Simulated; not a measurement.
# Clamped-ion strain scan in SnP

These are results of an electronic-structure code, DFT LDA, scalar-relativistic, plane waves, PAW, not measurements. Cutoff 420 eV, Γ-centred 14×14×14 k-points, Gaussian smearing of 0.15 eV. No spin polarisation. Energies are free energies at this smearing, counted from the undisturbed cell; pressure is positive in compression.

Reference structure (as given, not relaxed at this level; it stands at -3.5 GPa, and it needn't be the usual structure):

```
Sn P
1.0
     0.00000    2.77934    2.77934
     2.77934    0.00000    2.77934
     2.77934    2.77934    0.00000
Sn P
1 1
Direct
  0.50000 0.50000 0.50000
  0.00000 0.00000 0.00000
```

The cell is strained by ε times the Voigt pattern (0, 0, 1, 0, 0, 0) (xx, yy, zz, yz, xz, xy; engineering shear) with fractional coordinates fixed. The cell is metallic on the mesh throughout.

| ε | ΔE (meV/atom) | stress summed along the pattern (GPa, tension positive) | pressure (GPa) |
| --- | --- | --- | --- |
| -0.0600 | 21.3 | -9.99 | 2.4 |
| -0.0450 | 5.5 | -5.88 | 0.6 |
| -0.0300 | -2.7 | -2.38 | -1.0 |
| -0.0150 | -4.3 | 0.74 | -2.3 |
| 0.0000 | 0.0 | 3.48 | -3.5 |
| 0.0150 | 9.3 | ? | ? |
| 0.0300 | 22.5 | 7.36 | -5.3 |
| 0.0450 | 38.7 | 8.67 | -6.0 |
| 0.0600 | ? | 9.77 | ? |

**Question.** Give the withheld values.

**Answer.** stress summed along the pattern (GPa, tension positive) at ε = 0.0150: 5.70; pressure (GPa) at ε = 0.0150: -4.5; ΔE (meV/atom) at ε = 0.0600: 57.3; pressure (GPa) at ε = 0.0600: -6.6.

Run times: 9 of the runs behind this (LDA single point; inputs of 2 atoms) needed 2.3 to 5.7 s of wall time each (median 4.9 s), on one thread (processor not recorded). The program was a development build.
